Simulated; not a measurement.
**BaCd: eigenvalues along the path**

```
CELL_PARAMETERS angstrom
4.25197 0.00000 0.00000
0.00000 4.25197 0.00000
0.00000 0.00000 4.25197
ATOMIC_POSITIONS crystal
Ba 0.00000 0.00000 0.00000
Cd 0.50000 0.50000 0.50000
```

Atoms are numbered in the order listed.

The cell is the one relaxed in the Materials Project (mp-527), not relaxed further here; entries there can be hypothetical.

Spin–orbit coupling is left out, though it moves levels of the heavy atoms by tenths of an eV or more.

Computed with DFT, PBEsol, all-electron LAPW, scalar-relativistic.

The runs use a Γ-centred 9×9×9 k mesh, Fermi–Dirac smearing of 0.08 eV, basis error target 1 meV/atom, no spin polarisation.

Path points, in fractions of the reciprocal vectors: Γ (0.000, 0.000, 0.000), X (0.000, 0.500, 0.000), M (0.500, 0.500, 0.000), R (0.500, 0.500, 0.500). Levels in eV from the Fermi level; bands 14 to 26, counted from the lowest band of the run. The gap is zero.

```
# k(1/Å) point b14 b15 b16 b17 b18 b19 b20 b21 b22 b23 b24 b25 b26
0.000 Γ -13.41 -13.41 -13.41 -8.54 -8.54 -8.45 -8.45 -8.45 -5.11 0.65 0.65 3.47 3.47
0.053 - -13.42 -13.41 -13.41 -8.54 -8.53 -8.45 -8.45 -8.45 -5.10 0.65 0.65 3.41 3.41
0.106 - -13.43 -13.41 -13.41 -8.54 -8.53 -8.45 -8.45 -8.45 -5.05 0.64 0.66 3.25 3.25
0.158 - -13.46 -13.41 -13.41 -8.53 -8.52 -8.45 -8.45 -8.45 -4.98 0.61 0.68 3.05 3.05
0.211 - -13.50 -13.40 -13.40 -8.53 -8.51 -8.45 -8.45 -8.45 -4.87 0.54 0.71 2.84 2.84
0.264 - -13.55 -13.40 -13.40 -8.53 -8.50 -8.45 -8.45 -8.45 -4.75 0.40 0.74 2.63 2.63
0.317 - -13.59 -13.40 -13.40 -8.53 -8.49 -8.45 -8.45 -8.45 -4.60 0.20 0.78 2.43 2.43
0.369 - -13.65 -13.39 -13.39 -8.53 -8.47 -8.45 -8.45 -8.45 -4.42 -0.07 0.82 2.25 2.25
0.422 - -13.70 -13.39 -13.39 -8.53 -8.46 -8.45 -8.45 -8.45 -4.23 -0.37 0.87 2.08 2.08
0.475 - -13.74 -13.39 -13.39 -8.52 -8.45 -8.45 -8.45 -8.45 -4.02 -0.70 0.91 1.94 1.94
0.528 - -13.78 -13.38 -13.38 -8.52 -8.45 -8.45 -8.45 -8.43 -3.81 -1.02 0.95 1.82 1.82
0.581 - -13.82 -13.38 -13.38 -8.52 -8.45 -8.45 -8.44 -8.42 -3.58 -1.33 0.99 1.72 1.72
0.633 - -13.84 -13.38 -13.38 -8.52 -8.45 -8.45 -8.44 -8.42 -3.37 -1.61 1.02 1.65 1.65
0.686 - -13.86 -13.38 -13.38 -8.52 -8.45 -8.45 -8.44 -8.41 -3.20 -1.82 1.03 1.61 1.61
0.739 X -13.86 -13.38 -13.38 -8.52 -8.45 -8.45 -8.44 -8.41 -3.13 -1.91 1.04 1.60 1.60
0.792 - -13.86 -13.38 -13.38 -8.52 -8.45 -8.45 -8.44 -8.41 -3.13 -1.89 1.05 1.57 1.61
0.844 - -13.86 -13.40 -13.38 -8.52 -8.45 -8.45 -8.45 -8.41 -3.14 -1.83 1.09 1.51 1.64
0.897 - -13.85 -13.42 -13.37 -8.51 -8.46 -8.45 -8.45 -8.41 -3.15 -1.74 1.16 1.42 1.70
0.950 - -13.85 -13.46 -13.37 -8.51 -8.47 -8.46 -8.45 -8.41 -3.17 -1.61 1.24 1.30 1.77
1.003 - -13.84 -13.49 -13.36 -8.50 -8.47 -8.46 -8.46 -8.40 -3.19 -1.45 1.18 1.34 1.87
1.056 - -13.83 -13.54 -13.36 -8.50 -8.48 -8.47 -8.46 -8.40 -3.21 -1.26 1.05 1.44 1.98
1.108 - -13.82 -13.58 -13.35 -8.49 -8.49 -8.47 -8.47 -8.39 -3.23 -1.06 0.94 1.52 2.12
1.161 - -13.81 -13.63 -13.35 -8.50 -8.49 -8.48 -8.47 -8.39 -3.26 -0.83 0.83 1.57 2.27
1.214 - -13.80 -13.67 -13.34 -8.51 -8.48 -8.48 -8.48 -8.38 -3.28 -0.59 0.74 1.57 2.43
1.267 - -13.79 -13.70 -13.34 -8.52 -8.48 -8.48 -8.48 -8.37 -3.30 -0.34 0.66 1.51 2.60
1.319 - -13.78 -13.73 -13.33 -8.53 -8.49 -8.49 -8.48 -8.37 -3.32 -0.09 0.60 1.39 2.77
1.372 - -13.78 -13.75 -13.33 -8.53 -8.49 -8.49 -8.48 -8.36 -3.33 0.16 0.56 1.21 2.92
1.425 - -13.77 -13.77 -13.33 -8.53 -8.49 -8.49 -8.48 -8.36 -3.34 0.40 0.54 1.03 3.04
1.478 M -13.77 -13.77 -13.33 -8.54 -8.49 -8.49 -8.48 -8.36 -3.35 0.53 0.53 0.91 3.08
1.552 - -13.77 -13.77 -13.33 -8.53 -8.49 -8.49 -8.48 -8.36 -3.34 0.32 0.53 1.11 3.01
1.627 - -13.76 -13.76 -13.33 -8.53 -8.49 -8.49 -8.48 -8.36 -3.33 0.01 0.55 1.38 2.84
1.702 - -13.75 -13.74 -13.34 -8.52 -8.49 -8.48 -8.48 -8.37 -3.34 -0.26 0.57 1.59 2.66
1.776 - -13.73 -13.71 -13.35 -8.51 -8.49 -8.48 -8.47 -8.39 -3.38 -0.43 0.60 1.72 2.50
1.851 - -13.70 -13.68 -13.35 -8.50 -8.49 -8.48 -8.46 -8.40 -3.50 -0.46 0.62 1.78 2.38
1.926 - -13.67 -13.64 -13.36 -8.49 -8.48 -8.48 -8.45 -8.42 -3.68 -0.36 0.64 1.76 2.32
2.000 - -13.63 -13.60 -13.37 -8.50 -8.47 -8.47 -8.45 -8.44 -3.91 -0.14 0.66 1.71 2.31
2.075 - -13.59 -13.56 -13.38 -8.51 -8.47 -8.46 -8.46 -8.44 -4.17 0.14 0.67 1.67 2.37
2.149 - -13.54 -13.52 -13.39 -8.51 -8.48 -8.46 -8.46 -8.44 -4.42 0.42 0.67 1.71 2.48
2.224 - -13.50 -13.48 -13.40 -8.52 -8.50 -8.46 -8.45 -8.44 -4.65 0.60 0.67 1.92 2.65
2.299 - -13.47 -13.45 -13.40 -8.53 -8.51 -8.46 -8.45 -8.45 -4.85 0.66 0.66 2.31 2.87
2.373 - -13.44 -13.43 -13.41 -8.53 -8.53 -8.45 -8.45 -8.45 -4.99 0.65 0.66 2.79 3.12
2.448 - -13.42 -13.41 -13.41 -8.54 -8.53 -8.45 -8.45 -8.45 -5.08 0.65 0.65 3.25 3.36
2.523 Γ -13.41 -13.41 -13.41 -8.54 -8.54 -8.45 -8.45 -8.45 -5.11 0.65 0.65 3.47 3.47
2.614 - -13.42 -13.41 -13.41 -8.53 -8.53 -8.45 -8.45 -8.45 -5.07 0.65 0.65 3.12 3.42
2.705 - -13.44 -13.43 -13.43 -8.53 -8.53 -8.45 -8.45 -8.45 -4.93 0.67 0.67 2.50 3.25
2.797 - -13.47 -13.45 -13.45 -8.51 -8.51 -8.46 -8.46 -8.45 -4.72 0.70 0.70 1.92 2.99
2.888 - -13.50 -13.48 -13.48 -8.50 -8.50 -8.46 -8.46 -8.45 -4.45 0.71 0.71 1.45 2.71
2.980 - -13.54 -13.51 -13.51 -8.48 -8.48 -8.46 -8.46 -8.46 -4.15 0.69 0.69 1.13 2.47
3.071 - -13.57 -13.54 -13.54 -8.47 -8.47 -8.47 -8.45 -8.45 -3.84 0.57 0.57 0.99 2.37
3.162 - -13.60 -13.58 -13.58 -8.49 -8.47 -8.47 -8.44 -8.44 -3.55 0.34 0.34 1.03 2.45
3.254 - -13.63 -13.61 -13.61 -8.50 -8.46 -8.46 -8.42 -8.42 -3.29 0.06 0.06 1.21 2.67
3.345 - -13.66 -13.65 -13.65 -8.50 -8.46 -8.46 -8.40 -8.40 -3.05 -0.24 -0.24 1.37 2.99
3.437 - -13.68 -13.67 -13.67 -8.50 -8.46 -8.46 -8.39 -8.39 -2.80 -0.52 -0.52 1.18 3.26
3.528 - -13.70 -13.70 -13.70 -8.48 -8.46 -8.46 -8.37 -8.37 -2.52 -0.75 -0.75 0.61 3.66
3.620 - -13.72 -13.72 -13.72 -8.47 -8.45 -8.45 -8.36 -8.36 -2.19 -0.92 -0.92 -0.04 4.23
3.711 - -13.73 -13.73 -13.73 -8.46 -8.45 -8.45 -8.36 -8.36 -1.79 -1.03 -1.03 -0.66 4.72
3.802 R -13.73 -13.73 -13.73 -8.45 -8.45 -8.45 -8.35 -8.35 -1.47 -1.06 -1.06 -1.06 4.94
3.877 - -13.73 -13.73 -13.73 -8.45 -8.45 -8.45 -8.36 -8.35 -1.72 -1.04 -1.03 -0.76 4.73
3.952 - -13.73 -13.71 -13.71 -8.46 -8.46 -8.45 -8.36 -8.36 -2.05 -0.97 -0.96 -0.28 4.30
4.026 - -13.74 -13.69 -13.69 -8.47 -8.46 -8.45 -8.37 -8.36 -2.34 -0.86 -0.84 0.26 3.79
4.101 - -13.75 -13.67 -13.67 -8.49 -8.47 -8.45 -8.39 -8.37 -2.59 -0.71 -0.70 0.85 3.30
4.176 - -13.76 -13.63 -13.63 -8.50 -8.47 -8.45 -8.41 -8.37 -2.79 -0.59 -0.53 1.45 2.91
4.250 - -13.77 -13.60 -13.60 -8.51 -8.47 -8.45 -8.42 -8.38 -2.94 -0.56 -0.30 2.04 2.65
4.325 - -13.79 -13.56 -13.56 -8.51 -8.47 -8.45 -8.44 -8.38 -3.05 -0.64 -0.05 2.29 2.50
4.399 - -13.80 -13.52 -13.52 -8.51 -8.47 -8.46 -8.45 -8.39 -3.12 -0.83 0.23 1.98 2.60
4.474 - -13.82 -13.48 -13.48 -8.50 -8.48 -8.47 -8.45 -8.40 -3.15 -1.08 0.52 1.70 2.42
4.549 - -13.83 -13.45 -13.45 -8.49 -8.49 -8.46 -8.45 -8.40 -3.17 -1.34 0.82 1.47 2.18
4.623 - -13.85 -13.42 -13.42 -8.50 -8.47 -8.45 -8.45 -8.41 -3.16 -1.57 1.11 1.28 1.94
4.698 - -13.86 -13.40 -13.40 -8.51 -8.46 -8.45 -8.45 -8.41 -3.15 -1.75 1.15 1.36 1.76
4.773 - -13.86 -13.38 -13.38 -8.52 -8.45 -8.45 -8.45 -8.41 -3.13 -1.87 1.07 1.53 1.64
4.847 X -13.86 -13.38 -13.38 -8.52 -8.45 -8.45 -8.44 -8.41 -3.13 -1.91 1.04 1.60 1.60
5.892 R -13.73 -13.73 -13.73 -8.45 -8.45 -8.45 -8.35 -8.35 -1.47 -1.06 -1.06 -1.06 4.94
5.945 - -13.73 -13.73 -13.73 -8.45 -8.45 -8.45 -8.36 -8.35 -1.62 -1.05 -1.05 -0.89 4.75
5.998 - -13.73 -13.73 -13.71 -8.46 -8.45 -8.45 -8.36 -8.35 -1.86 -1.01 -1.01 -0.58 4.36
6.050 - -13.74 -13.74 -13.69 -8.46 -8.46 -8.46 -8.37 -8.35 -2.10 -0.94 -0.94 -0.23 3.91
6.103 - -13.74 -13.74 -13.66 -8.47 -8.46 -8.46 -8.38 -8.35 -2.32 -0.84 -0.84 0.15 3.45
6.156 - -13.74 -13.74 -13.62 -8.47 -8.46 -8.46 -8.39 -8.35 -2.52 -0.73 -0.73 0.55 3.01
6.209 - -13.75 -13.75 -13.58 -8.48 -8.47 -8.47 -8.40 -8.36 -2.69 -0.59 -0.59 0.96 2.60
6.262 - -13.75 -13.75 -13.54 -8.49 -8.47 -8.47 -8.42 -8.36 -2.85 -0.43 -0.43 1.40 2.23
6.314 - -13.76 -13.76 -13.49 -8.50 -8.48 -8.48 -8.43 -8.36 -2.98 -0.26 -0.26 1.85 1.89
6.367 - -13.76 -13.76 -13.45 -8.51 -8.48 -8.48 -8.44 -8.36 -3.09 -0.08 -0.08 1.60 2.32
6.420 - -13.77 -13.77 -13.41 -8.52 -8.49 -8.49 -8.46 -8.36 -3.18 0.09 0.09 1.35 2.79
6.473 - -13.77 -13.77 -13.37 -8.52 -8.49 -8.49 -8.47 -8.36 -3.26 0.26 0.26 1.16 3.28
6.525 - -13.77 -13.77 -13.35 -8.53 -8.49 -8.49 -8.47 -8.36 -3.31 0.40 0.40 1.02 3.22
6.578 - -13.77 -13.77 -13.33 -8.53 -8.49 -8.49 -8.48 -8.36 -3.34 0.49 0.49 0.94 3.12
6.631 M -13.77 -13.77 -13.33 -8.54 -8.49 -8.49 -8.48 -8.36 -3.35 0.53 0.53 0.91 3.08
```

Time and hardware: the run behind this (2 atoms in its input) needed 15 s of wall time on one thread (processor not recorded). The command was `dft run input.yaml --threads 1 --pin off --max-ram 2048MiB --backend cpu --events-out ev --progress --plain --runs-dir out`. The program was a development build.
